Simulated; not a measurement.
The system is LuN.

```
Lu N
1.0
     0.00000    2.38300    2.38300
     2.38300    0.00000    2.38300
     2.38300    2.38300    0.00000
Lu N
1 1
Direct
  0.00000 0.00000 0.00000
  0.50000 0.50000 0.50000
```

Program: an electronic-structure code. Alike in all runs: task band structure; potentials or basis built-in PAW; cell as given; smearing fermi-dirac 0.05 eV.

Q: Order these runs on this cell by their pressure, lowest first.
A. level revPBE; spin off; k mesh 10 × 10 × 10; cutoff (eV) 420
B. level LDA; spin SOC, no magnetisation; k mesh 7 × 7 × 7; cutoff (eV) 420
C. level r2SCAN; spin off; k mesh 10 × 10 × 10; cutoff (eV) 500
D. level BLYP; spin off; k mesh 10 × 10 × 10; cutoff (eV) 420
E. level PBEsol; spin off; k mesh 10 × 10 × 10; cutoff (eV) 420

A: B (-12.6 GPa), E (-6.9 GPa), C (-3.3 GPa), A (2.6 GPa), D (5.3 GPa).

Caveats: the PAW data sets come from PBE, with cores solved anew for the run's functional, which leaves a small shift of forces and pressure.

Runs at the PBE level aren't shown here.

Cost: 5 timed runs behind this (inputs of 2 atoms) needed 1.4 to 7.3 s of wall time each (median 1.7 s), on 2 threads of Intel Xeon Platinum 8488C (Sapphire Rapids). The hosts were shared with other jobs. The program was a development build.
